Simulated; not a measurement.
**Re (001): surface energy and levels**

Aim: for Re, relax the bulk, then cut the (001) surface, relax it and get its surface energy and levels.

Computed with an electronic-structure code (DFT PBE, scalar-relativistic, plane waves, PAW, unless a step's input says otherwise).

2 further runs of the same task are left out: 2 that didn't finish.

**The experiment to reproduce.**

Rhenium (hcp, $P6_3/mmc$): measured values

The ambient volume is $14.733$ Å$^3$ per atom, an X-ray value quoted from earlier work [1]. Thermal expansion and zero-point motion make it larger than the static volume, by roughly half a percent.

Photoemission with Mg K$\alpha$ radiation on elemental Re puts the $4f_{7/2}$ and $4f_{5/2}$ levels at binding energies of $39.8$ and $42.2$ eV, a spin-orbit splitting of $2.4$ eV [3]. The $4f_{7/2}$ energy is roughly half an electronvolt below the usual value for the metal. Core-hole relaxation affects both binding energies but largely cancels in the splitting, which is the better quantity to compare with ground-state eigenvalues.

Room-temperature diffraction in a diamond anvil cell to $414$ GPa, without a pressure medium and on a platinum pressure scale, gives $K_0 = 374 \pm 17$ GPa and $K_0' = 4.5 \pm 0.2$ [1]. These come from a Vinet fit with the ambient volume fixed at the value above, and are best compared as a pair.

In commercial powder at room temperature, the fitted centre of the $L_3$ white line is $10538.2 \pm 0.1$ eV, on an energy scale calibrated with elemental Re [2]. It marks the peak, not the absorption onset.

Magnetisation of unannealed powder shows type-I superconductivity at $2.5$ K [4]. This is doubtful as an intrinsic value: well-annealed rhenium usually gives about $1.7$ K, and the transition varies with preparation and shear strain [4].

Sources

[1] "Exploring toroidal anvil profiles for larger sample volumes above 4 Mbar" (2024, doi:10.1038/s41598-024-61861-2)
[2] "Spin-Orbit Coupling in Iridium-Based 5d Compounds Probed by X-ray Absorption Spectroscopy" (2012, arXiv:1205.6540)
[3] "Electronic structure of the Mo$_{1-x}$Re$_x$ alloys studied through resonant photoemission spectroscopy" (2018, arXiv:1801.05087)
[4] "Emergent superconductivity by Re doping in type -II Weyl semimetal NiTe2" (2020, arXiv:2009.08690)

Compared below:

From “Structural evolution of Re (0001) thin films grown on Nb (110) surfaces by molecular beam epitaxy”, 2010, arxiv:1008.4577, for a bulk crystal of Re at 300 K: lattice constant a 2.761 Å.

A printed reference work, textbook reports, for a bulk crystal of Re: lattice constant c 4.46 Å.

The runs below are set against these values where they give the same quantity.

**1. The starting structure**

It takes space group P6_3/mmc (No. 194, hexagonal). Conventional cell: a = 2.760 Å, b = 2.760 Å, c = 4.457 Å, α = 90.00°, β = 90.00°, γ = 120.00°. Re (site symmetry -6m2) has 12 Re at 2.74 to 2.76 Å as nearest neighbours.

Coordinates:

```cif
data_structure
_symmetry_space_group_name_H-M 'P 1'
_symmetry_Int_Tables_number 1
_cell_length_a 2.7600
_cell_length_b 2.7600
_cell_length_c 4.4574
_cell_angle_alpha 90.000
_cell_angle_beta 90.000
_cell_angle_gamma 120.000
_cell_volume 29.41
loop_
_atom_site_label
_atom_site_type_symbol
_atom_site_fract_x
_atom_site_fract_y
_atom_site_fract_z
_atom_site_occupancy
Re1 Re 0.33333 0.66667 0.75000 1
Re2 Re 0.66667 0.33333 0.25000 1
```

**2. Probe: one point at the start**

The input, input.yaml:

```yaml
crystal:
  lattice:
    - [2.759999239, 0.0, 0.0]
    - [-1.3799996195, 2.3902294553, 0.0]
    - [0.0, 0.0, 4.4573987709]
  atoms:
    - { symbol: Re, position: [0.3333333333, 0.6666666667, 0.75] }
    - { symbol: Re, position: [0.6666666667, 0.3333333333, 0.25] }
basis:
  ecutwfc: 420
kpoints:
  mp_grid: { grid: [9, 9, 4] }
hamiltonian:
  xc: pbe
scf:
  occupations: { method: gaussian, width: 0.1 }
output:
  forces: true
  stress: true
  eigenvalues: true
```

Run with:

```bash
> dft run input.yaml --threads 2 --pin off --max-ram 5632MiB --backend cpu --events-out ev --progress --plain --runs-dir out
```

The log of the run (excerpt; [...] marks lines left out):

```text
[...]
SCF converged after 6 iterations
Free energy (F): -21736.143115 eV
[...]
E sigma→0 (E₀):  -21736.138839 eV
Entropy (-TS):   -0.008552 eV (-4.276 meV/atom)
Fermi energy:    24.039234 eV
[...]
--- Forces (eV/Å), atoms counted from 1 ---
  atom   1  Re     0.00000000     0.00000000     0.00000000
  atom   2  Re     0.00000000    -0.00000000     0.00000000
[...]
--- Stress (GPa, compression-positive) ---
        6.227717       0.000000       0.000000
        0.000000       6.227717       0.000000
        0.000000       0.000000       6.022411
  P = ⅓ Tr σ = 6.1593 GPa (61.593 kbar)
--- Band table (eV; the first three rows and the last of 36) ---
  k-point 0: bands = ["-55.7498", "-55.6258", "-18.2769", "-17.2168", "-17.2168", "-17.0408", "-17.0408", "-17.0197", "14.1454", "17.3811", "22.4379", "22.4379", "22.4398", "23.2779", "23.2779", "24.2133", "24.2133", "24.6228", "27.3982"]
[...]
```

Run time: 1.2 s. Hardware: 2 threads of Arm Neoverse V1, shared host; peak memory 0.28 GiB.

From the probe: pressure 6.2 GPa, largest force 0.00 eV/Å, gap on this mesh none (metal). The gap decides the next run's mesh: 18×18×10 points.

**3. Full relaxation**

Edit input.yaml of step 2 so:

```diff
@@ -11,3 +11,3 @@
 kpoints:
-  mp_grid: { grid: [9, 9, 4] }
+  mp_grid: { grid: [18, 18, 10] }
 hamiltonian:
@@ -20 +20,10 @@
   eigenvalues: true
+  write_density: true
+  write_potential: true
+  elf: true
+  volumetric_format: npy
+relax:
+  adjacent_minimum: "off"
+  f_tol: 0.005
+  max_steps: 80
+  cell: { stress_tol: 0.05 }
```

Run with:

```bash
> dft run input.yaml --threads 2 --pin off --max-ram 5632MiB --backend cpu --events-out ev --progress --plain --runs-dir out
```

The log of the run:

```text
Warning: RAYON_NUM_THREADS=2 ignored (pool sized by the plan → 2); use --threads N
Engine: dft, aarch64-unknown-linux-gnu
Pseudopotentials: kind: paw
Pseudopotential: Re, paw, valence charge 15, recommended cutoff 420 eV (normal), Re.paw
Functional definition: PBE
  parameter kappa = 0.804
  parameter beta = 0.06672455060314922
  exchange = pbe_x(kappa = kappa, mu = beta*pi^2/3)
  correlation = pbe_c(beta = beta)
Crystal: 2 atoms, lattice volume = 29.406 Å³
Basis set: ecut = 420 eV, 573 PW (Γ), exchange–correlation on 40×40×60 points (8 copies of the dense FFT grid, shifted against one another)
Bands: 19, of which v1, the nominal top of the filled ones, is band 15 counted from 1 (14 counted from 0)
Symmetry: 24 space group operations
Space group: P63/mmc (ITA 194), of the structure as read, at distance tolerance 3.1e-5 Å
k-points: 222 of 3240
Non-local potential: Re, projectors of the file, l = 0: 3, l = 1: 2, l = 2: 2, l = 3: 1
PAW form: soft (Blöchl's): semilocal exchange-correlation on the pseudo side does not see the compensation charge
PAW one-centre angular grid: Re, 590 points (default); XC on 64 Gauss nodes
Initial density: superposition of atomic densities (neutral atoms: chi_scale 0, normalization atom), corrected by the library's trained network
Initial wavefunctions: pseudopotential atomic-orbital guess
Functional: x = pbe(κ = 0.804, μ = 0.2195149727645171), c = pbe(β = 0.06672455060314922)
SCF iter   1: F=—  HF=-21736.143603 eV  |F-HF|=—  |Δ(HF+E_count)|=         —  Δρ=7.87e-3  dr2=6.32e-3  ethr=1.77e-3  ⟨swp⟩=5.2  Hψ=18798  notcnv=0
preconditioner: auto → none  [metal: Δε(μ)=0.016 eV  Ē_g=6.112 eV  σ=0.100 eV  W_gap=0.09  n_scr=8 (ndim 8)  ℏωp=25.6 eV  f_vac=0.000  D(μ)=1.62/eV (n_scr^D=22)  sad-step TF]
SCF iter   2: F=—  HF=-21736.146048 eV  |F-HF|=—  |Δ(HF+E_count)|=   2.45e-3  Δρ=4.71e-3  dr2=2.39e-3  ethr=2.11e-5  ⟨swp⟩=1.4  Hψ=6395  notcnv=0
SCF iter   3: F=—  HF=-21736.147125 eV  |F-HF|=—  |Δ(HF+E_count)|=   1.08e-3  Δρ=2.51e-4  dr2=6.40e-6  ethr=7.96e-6  ⟨swp⟩=2.4  Hψ=5678  notcnv=0
SCF iter   4: F=—  HF=-21736.147086 eV  |F-HF|=—  |Δ(HF+E_count)|=   3.96e-5  Δρ=6.10e-5  dr2=5.95e-7  ethr=2.13e-8  ⟨swp⟩=2.0  Hψ=7037  notcnv=0
iter 5 did not close the SCF: its close was put off for the readings that it lacked (scf_convergence_deferred on its scf_iter line)
SCF iter   5: F=-21736.147086 eV  HF=-21736.147086 eV  |F-HF|=3.91e-9  |Δ(HF+E_count)|=   8.22e-8  Δρ=1.10e-5  dr2=1.88e-8  ethr=1.98e-9  ⟨swp⟩=2.0  Hψ=6835  notcnv=0
SCF iter   6: F=-21736.147086 eV  HF=-21736.147086 eV  |F-HF|=3.27e-11  |Δ(HF+E_count)|=  5.20e-10  Δρ=2.74e-6  dr2=6.29e-10  ethr=6.28e-11  ⟨swp⟩=5.2  Hψ=23678  notcnv=0
SCF 1 converged in 6 iterations: F = -21736.147086 eV  dr2 = 6.29e-10
relax step   1: F+E_penalty+E_count = -21736.14708566 eV  Δ(F+E_penalty+E_count) = +0.000e0 eV  max|allowed force component| = 3.701e-17 eV/Å  Δτ_max = 0.0000 Å  P = +6.324 GPa  Ω = 29.406 Å³  (6 SCF iters, dr2 threshold 1.00e-7 eV, accepted)
Crystal: 2 atoms, lattice volume = 31.139 Å³
Basis set: ecut = 420 eV, 603 PW (Γ), exchange–correlation on 40×40×60 points (8 copies of the dense FFT grid, shifted against one another)
Initial density: handed on by an earlier stage of this run
Initial wavefunctions: those handed on with the density
iter 1 solved again at ethr=1.26e-6 eV; its pass at ethr=3.10e-3 eV (dr2=3.78e-4 eV) is discarded
SCF iter   1: F=—  HF=-21736.100309 eV  |F-HF|=—  |Δ(HF+E_count)|=         —  Δρ=1.85e-3  dr2=3.80e-4  ethr=1.26e-6  ⟨swp⟩=2.2  Hψ=25533  notcnv=0
preconditioner: auto → none  [metal: Δε(μ)=0.005 eV  Ē_g=5.693 eV  σ=0.100 eV  W_gap=0.03  n_scr=8 (ndim 8)  ℏωp=24.9 eV  f_vac=0.000  D(μ)=1.72/eV (n_scr^D=22)]
SCF iter   2: F=—  HF=-21736.100601 eV  |F-HF|=—  |Δ(HF+E_count)|=   2.92e-4  Δρ=9.60e-4  dr2=9.02e-5  ethr=1.26e-6  ⟨swp⟩=1.1  Hψ=4434  notcnv=0
SCF iter   3: F=—  HF=-21736.100705 eV  |F-HF|=—  |Δ(HF+E_count)|=   1.04e-4  Δρ=1.03e-4  dr2=3.37e-6  ethr=3.01e-7  ⟨swp⟩=1.4  Hψ=4536  notcnv=0
iter 4 did not close the SCF: its close was put off for the readings that it lacked (scf_convergence_deferred on its scf_iter line)
SCF iter   4: F=-21736.100703 eV  HF=-21736.100703 eV  |F-HF|=2.14e-9  |Δ(HF+E_count)|=   1.50e-6  Δρ=7.73e-6  dr2=4.57e-9  ethr=1.12e-8  ⟨swp⟩=2.0  Hψ=7010  notcnv=0
iter 5 did not close the SCF: its close was put off for the readings that it lacked (scf_convergence_deferred on its scf_iter line)
SCF iter   5: F=-21736.100703 eV  HF=-21736.100703 eV  |F-HF|=2.69e-10  |Δ(HF+E_count)|=   1.56e-9  Δρ=2.37e-6  dr2=4.04e-10  ethr=1.52e-11  ⟨swp⟩=2.2  Hψ=6437  notcnv=0
SCF iter   6: F=-21736.100703 eV  HF=-21736.100703 eV  |F-HF|=1.09e-11  |Δ(HF+E_count)|=  3.06e-10  Δρ=1.82e-7  dr2=7.02e-12  ethr=1.35e-12  ⟨swp⟩=4.0  Hψ=20566  notcnv=0
SCF 2 converged in 6 iterations: F = -21736.100703 eV  dr2 = 7.02e-12
relax step   2: F+E_penalty+E_count = -21736.10070325 eV  Δ(F+E_penalty+E_count) = +4.638e-2 eV  max|allowed force component| = 8.789e-17 eV/Å  Δτ_max = 0.0000 Å  P = -13.521 GPa  Ω = 31.139 Å³  energy of the carried Pulay correction = -1.806e-3 eV  (6 SCF iters, dr2 threshold 2.00e-7 eV, rejected (line search))
Crystal: 2 atoms, lattice volume = 29.937 Å³
Basis set: ecut = 420 eV, 579 PW (Γ), exchange–correlation on 40×40×60 points (8 copies of the dense FFT grid, shifted against one another)
iter 1 solved again at ethr=6.75e-7 eV; its pass at ethr=3.10e-3 eV (dr2=2.02e-4 eV) is discarded
SCF iter   1: F=—  HF=-21736.155977 eV  |F-HF|=—  |Δ(HF+E_count)|=         —  Δρ=1.29e-3  dr2=1.83e-4  ethr=6.75e-7  ⟨swp⟩=2.1  Hψ=25967  notcnv=0
preconditioner: auto → none  [metal: Δε(μ)=0.007 eV  Ē_g=5.985 eV  σ=0.100 eV  W_gap=0.04  n_scr=8 (ndim 8)  ℏωp=25.4 eV  f_vac=0.000  D(μ)=1.65/eV (n_scr^D=22)]
SCF iter   2: F=—  HF=-21736.156102 eV  |F-HF|=—  |Δ(HF+E_count)|=   1.25e-4  Δρ=6.68e-4  dr2=4.19e-5  ethr=6.10e-7  ⟨swp⟩=2.0  Hψ=6599  notcnv=0
SCF iter   3: F=—  HF=-21736.156119 eV  |F-HF|=—  |Δ(HF+E_count)|=   1.69e-5  Δρ=6.36e-5  dr2=1.23e-6  ethr=1.40e-7  ⟨swp⟩=1.9  Hψ=5153  notcnv=0
SCF iter   4: F=—  HF=-21736.156118 eV  |F-HF|=—  |Δ(HF+E_count)|=   9.21e-7  Δρ=6.33e-6  dr2=4.51e-9  ethr=4.11e-9  ⟨swp⟩=2.0  Hψ=7015  notcnv=0
SCF iter   5: F=—  HF=-21736.156118 eV  |F-HF|=—  |Δ(HF+E_count)|=  8.00e-10  Δρ=1.18e-6  dr2=1.03e-10  ethr=1.50e-11  ⟨swp⟩=2.0  Hψ=5762  notcnv=0
SCF iter   6: F=-21736.156118 eV  HF=-21736.156118 eV  |F-HF|=7.28e-12  |Δ(HF+E_count)|=  7.28e-11  Δρ=1.16e-7  dr2=2.07e-12  ethr=1.00e-12  ⟨swp⟩=5.2  Hψ=16912  notcnv=0
SCF 3 converged in 6 iterations: F = -21736.156118 eV  dr2 = 2.07e-12
relax step   3: F+E_penalty+E_count = -21736.15611772 eV  Δ(F+E_penalty+E_count) = -9.032e-3 eV  max|allowed force component| = 4.395e-17 eV/Å  Δτ_max = 0.0000 Å  P = -0.433 GPa  Ω = 29.937 Å³  energy of the carried Pulay correction = -5.644e-4 eV  (6 SCF iters, accepted)
Crystal: 2 atoms, lattice volume = 29.902 Å³
iter 1 solved again at ethr=6.82e-10 eV; its pass at ethr=3.10e-3 eV (dr2=2.05e-7 eV) is discarded
SCF iter   1: F=—  HF=-21736.156236 eV  |F-HF|=—  |Δ(HF+E_count)|=         —  Δρ=4.29e-5  dr2=2.38e-7  ethr=6.82e-10  ⟨swp⟩=3.0  Hψ=24326  notcnv=0
preconditioner: auto → none  [metal: Δε(μ)=0.007 eV  Ē_g=5.993 eV  σ=0.100 eV  W_gap=0.04  n_scr=8 (ndim 8)  ℏωp=25.4 eV  f_vac=0.000  D(μ)=1.65/eV (n_scr^D=22)]
iter 2 did not close the SCF: its close was put off for the readings that it lacked (scf_convergence_deferred on its scf_iter line)
SCF iter   2: F=-21736.156203 eV  HF=-21736.156203 eV  |F-HF|=4.22e-8  |Δ(HF+E_count)|=   3.34e-5  Δρ=2.06e-5  dr2=4.14e-8  ethr=6.82e-10  ⟨swp⟩=2.2  Hψ=5596  notcnv=0
iter 3 did not close the SCF: its close was put off for the readings that it lacked (scf_convergence_deferred on its scf_iter line)
SCF iter   3: F=-21736.156203 eV  HF=-21736.156203 eV  |F-HF|=2.55e-11  |Δ(HF+E_count)|=   4.39e-8  Δρ=2.45e-6  dr2=9.58e-10  ethr=1.38e-10  ⟨swp⟩=1.2  Hψ=4335  notcnv=0
iter 4 did not close the SCF: its close was put off for the readings that it lacked (scf_convergence_deferred on its scf_iter line)
SCF iter   4: F=-21736.156203 eV  HF=-21736.156203 eV  |F-HF|=0.00e0  |Δ(HF+E_count)|=  1.53e-10  Δρ=2.39e-7  dr2=4.46e-12  ethr=3.19e-12  ⟨swp⟩=2.2  Hψ=6126  notcnv=0
iter 5 did not close the SCF: its close was put off for the readings that it lacked (scf_convergence_deferred on its scf_iter line)
SCF iter   5: F=-21736.156203 eV  HF=-21736.156203 eV  |F-HF|=1.46e-11  |Δ(HF+E_count)|=  1.46e-11  Δρ=6.27e-8  dr2=4.28e-13  ethr=1.00e-12  ⟨swp⟩=1.0  Hψ=4218  notcnv=0
SCF iter   6: F=-21736.156203 eV  HF=-21736.156203 eV  |F-HF|=1.09e-11  |Δ(HF+E_count)|=  1.46e-11  Δρ=1.55e-8  dr2=3.61e-14  ethr=1.00e-12  ⟨swp⟩=3.0  Hψ=14493  notcnv=0
SCF 4 converged in 6 iterations: F = -21736.156203 eV  dr2 = 3.61e-14
relax step   4: F+E_penalty+E_count = -21736.15620281 eV  Δ(F+E_penalty+E_count) = -8.509e-5 eV  max|allowed force component| = 1.226e-16 eV/Å  Δτ_max = 0.0000 Å  P = -0.012 GPa  Ω = 29.902 Å³  energy of the carried Pulay correction = -5.280e-4 eV  (6 SCF iters, dr2 threshold 2.00e-7 eV, accepted)
Initial wavefunctions: pseudopotential atomic-orbital guess (no wavefunctions were taken with the density)
iter 1 solved again at ethr=1.95e-8 eV; its pass at ethr=3.10e-3 eV (dr2=5.86e-6 eV) is discarded
SCF iter   1: F=—  HF=-21736.156762 eV  |F-HF|=—  |Δ(HF+E_count)|=         —  Δρ=7.38e-5  dr2=1.94e-7  ethr=1.95e-8  ⟨swp⟩=3.5  Hψ=29944  notcnv=0
SCF iter   2: F=—  HF=-21736.156730 eV  |F-HF|=—  |Δ(HF+E_count)|=   3.20e-5  Δρ=3.50e-5  dr2=3.74e-8  ethr=6.46e-10  ⟨swp⟩=2.2  Hψ=7297  notcnv=0
SCF iter   3: F=—  HF=-21736.156730 eV  |F-HF|=—  |Δ(HF+E_count)|=   1.24e-7  Δρ=3.21e-6  dr2=6.34e-10  ethr=1.25e-10  ⟨swp⟩=2.2  Hψ=7424  notcnv=0
SCF iter   4: F=—  HF=-21736.156730 eV  |F-HF|=—  |Δ(HF+E_count)|=   1.32e-9  Δρ=7.46e-7  dr2=3.68e-11  ethr=2.11e-12  ⟨swp⟩=3.0  Hψ=7569  notcnv=0
iter 5 did not close the SCF: its close was put off for the readings that it lacked (scf_convergence_deferred on its scf_iter line)
SCF iter   5: F=-21736.156730 eV  HF=-21736.156730 eV  |F-HF|=7.28e-12  |Δ(HF+E_count)|=  5.09e-11  Δρ=2.11e-8  dr2=6.91e-14  ethr=1.00e-12  ⟨swp⟩=1.0  Hψ=4218  notcnv=0
SCF iter   6: F=-21736.156730 eV  HF=-21736.156730 eV  |F-HF|=2.18e-11  |Δ(HF+E_count)|=  1.09e-11  Δρ=7.68e-9  dr2=8.73e-15  ethr=1.00e-12  ⟨swp⟩=3.1  Hψ=14263  notcnv=0
SCF 5 converged in 6 iterations: F = -21736.156730 eV  dr2 = 8.73e-15
relax step   5: F+E_penalty+E_count = -21736.15673005 eV  Δ(F+E_penalty+E_count) = -5.272e-4 eV  max|allowed force component| = 1.249e-16 eV/Å  Δτ_max = 0.0000 Å  P = -0.012 GPa  Ω = 29.902 Å³  stress off target by 1.85e-2 GPa  SCF on the basis re-selected at this cell (its energy is not comparable with the rows above)  (6 SCF iters)
basis re-selected at this cell: Δ(F+E_penalty+E_count) = -5.272e-4 eV, ΔP = +0.000 GPa vs the last step (what re-selecting the basis moved, of the pressure what is left beyond the Pulay correction that the steps carried, after the strain that the cell walked since its last selection, with what the two solves' SCF thresholds leave and, on support functions, any second-order correction that the steps lacked; it is no measure of the basis error at this ecutwfc). This SCF's stress stands 1.85e-2 GPa from its target on what of the cell is left free (relax.cell.stress_tol is 5.00e-2 GPa) and its largest allowed force component is 1.25e-16 eV/Å (relax.f_tol is 5.00e-3 eV/Å): within both
SCF converged after 6 iterations
Free energy (F): -21736.156730 eV
Harris-Foulkes:  -21736.156730 eV  (|F-HF|=2.18e-11)
Internal energy: -21736.148495 eV  (E = F + TS)
E sigma→0 (E₀):  -21736.152613 eV
Entropy (-TS):   -0.008235 eV (-4.117 meV/atom)
Fermi energy:    23.529091 eV
--- Per-component energies (eV) ---
  E_band       = -155.667753
  E_kinetic    = 1081.095721
  E_local      = -1541.389102  (includes V_loc(G=0)·N_el)
  E_nonlocal   = 96.833527
  E_hartree    = 551.188476
  E_xc         = -807.718519
  E_vxc        = -607.849839  (∫ρ·V_xc dr)
  E_paw        = -17317.842874  (= ΣΔE_a)
  E_vpaw       = -286.734866  (= ΣTr[D̂ρ^β])
  E_aug_tail   = -0.000151  (compensation charges beyond the density's cutoff)
  E_ewald      = -3798.315575
  E_smearing   = -0.008235  (= −TS)
  E_closure    = 0.000000  (closes the sum)
  Σ components = -21736.156730   (vs F -21736.156730, Δ=0.00e0)
--- Forces (eV/Å), atoms counted from 1 ---
  atom   1  Re    -0.00000000     0.00000000     0.00000000
  atom   2  Re    -0.00000000    -0.00000000    -0.00000000
  max |Σ_I F_I| component: 5.55e-17 eV/Å
--- Stress (GPa, compression-positive) ---
       -0.018543       0.000000      -0.000000
        0.000000      -0.018543       0.000000
       -0.000000       0.000000       0.000772
  P = ⅓ Tr σ = -0.0121 GPa (-0.121 kbar)
--- Band table (eV; the first three rows and the last of 222) ---
  k-point 0: bands = ["-56.2420", "-56.1275", "-18.7219", "-17.7204", "-17.7204", "-17.5541", "-17.5541", "-17.5363", "13.7904", "17.0327", "22.0027", "22.0129", "22.0129", "22.8285", "22.8285", "23.7453", "23.7453", "24.1128", "26.8503"]
  k-point 1: bands = ["-56.2393", "-56.1304", "-18.6947", "-17.7164", "-17.7164", "-17.5674", "-17.5582", "-17.5582", "13.9088", "17.0380", "21.9320", "21.9533", "21.9533", "22.7543", "22.7543", "23.7723", "23.9125", "23.9125", "26.8640"]
  k-point 2: bands = ["-56.2312", "-56.1386", "-18.6151", "-17.7047", "-17.7047", "-17.6567", "-17.5701", "-17.5701", "14.2533", "17.0305", "21.7399", "21.8421", "21.8421", "22.5611", "22.5611", "22.9693", "24.3366", "24.3366", "26.8637"]
  k-point 221: bands = ["-56.1067", "-56.1067", "-18.4811", "-18.4811", "-18.2353", "-18.2353", "-17.7519", "-17.7519", "19.0876", "19.0876", "19.8937", "19.8937", "21.4263", "21.4263", "23.6152", "23.6152", "26.8413", "26.8413", "32.9187"]
--- Relaxed structure (4 steps of the walk, 3 accepted, 1 SCFs on fresh bases) ---
  F+E_penalty+E_count = -21736.15673005 eV   max|allowed force component| = 1.249e-16 eV/Å   (the final SCF, on the basis selected at the relaxed cell)
  cell:  # Å, volume = 29.9021 Å³
    - [2.7748915346928587, 0.0, 0.0]
    - [-1.3874457673464293, 2.403126561790404, 0.0]
    - [0.0, 0.0, 4.484131323931302]
  atoms:
    - { symbol: Re, position: [0.33333333333333326, 0.6666666666666665, 0.7500000000000001] }
    - { symbol: Re, position: [0.6666666666666665, 0.33333333333333326, 0.25] }
```

Wall time 17 s (2 threads of Arm Neoverse V1, shared host); peak memory 0.39 GiB.

The steps of the relaxation:

| step | E - E(step 1) (eV/cell) | largest force component (eV/Å) | pressure (GPa) | volume (Å³) |
| --- | --- | --- | --- | --- |
| 1 | 0.0000 | 0.0000 | 6.32 | 29.41 |
| 2 | 0.0464 | 0.0000 | -13.52 | 31.14 |
| 3 | -0.0090 | 0.0000 | -0.43 | 29.94 |
| 4 | -0.0091 | 0.0000 | -0.01 | 29.90 |
| 5 | -0.0096 | 0.0000 | -0.01 | 29.90 |

Step 1 is the start. Step 5 repeats the geometry before it on a plane-wave basis chosen anew for that cell, so its energy need not be comparable with the rows above. Step 2 was tried and not accepted.

|  | before | after | change |
| --- | --- | --- | --- |
| a (Å) | 2.760 | 2.775 | +0.5 % |
| b (Å) | 2.760 | 2.775 | +0.5 % |
| c (Å) | 4.457 | 4.484 | +0.6 % |
| volume (Å³/atom) | 14.70 | 14.95 | +1.7 % |
| shortest distance (Å) | 2.740 | 2.756 | +0.6 % |
| space group (0.01 Å) | P6_3/mmc | P6_3/mmc | same |

The run keeps the 24 symmetry operations of the start, so it could not have lowered the symmetry.

Density in a lattice plane of the grid's cell (edges 2.77 and 4.48 Å, at 0.333 of the third edge), which holds Re.

Ten even steps from '0' (0.31 e/Å³) to '9' (6.91 e/Å³):
```
00000000000000
00000000000000
00110000000000
01111000000000
11221000000000
01111000000000
00110000000000
00000000000000
00000000000000
00000000000000
00000000111000
00000002343210
00000024788631
00000137999852
10000148999963
00000137999852
00000024687631
00000002343210
00000000111000
00000000000000
```
Columns run along the first of these edges and rows up along the second, over one cell in 14 and 20 even steps from the bottom left corner. Atoms in the plane (fractional): Re at (0.67, 0.25).

ELF in the same plane.

Values, 12 rows by 8 columns:
```
0.27 0.22 0.23 0.31 0.42 0.45 0.45 0.39
0.27 0.36 0.34 0.28 0.32 0.41 0.39 0.29
0.33 0.47 0.45 0.31 0.28 0.35 0.34 0.26
0.27 0.35 0.34 0.28 0.32 0.41 0.39 0.29
0.28 0.22 0.24 0.31 0.41 0.44 0.44 0.39
0.36 0.32 0.33 0.36 0.32 0.28 0.29 0.33
0.28 0.38 0.35 0.27 0.38 0.52 0.49 0.32
0.27 0.35 0.31 0.36 0.70 0.68 0.70 0.60
0.33 0.35 0.31 0.46 0.73 0.40 0.53 0.69
0.27 0.35 0.31 0.37 0.70 0.69 0.71 0.61
0.27 0.38 0.35 0.26 0.38 0.53 0.49 0.31
0.37 0.33 0.34 0.37 0.31 0.26 0.27 0.33
```
Columns run along the first of these edges and rows up along the second, over one cell in 8 and 12 even steps from the bottom left corner. Atoms in the plane (fractional): Re at (0.67, 0.25).

Both are smooth fields of the valence electrons: close to the nuclei they are not physical.

Maxima of ELF outside the ion cores: 0.49 between the atoms, 1.6 Å from Re.

(Part 1 of 3 ends here.)
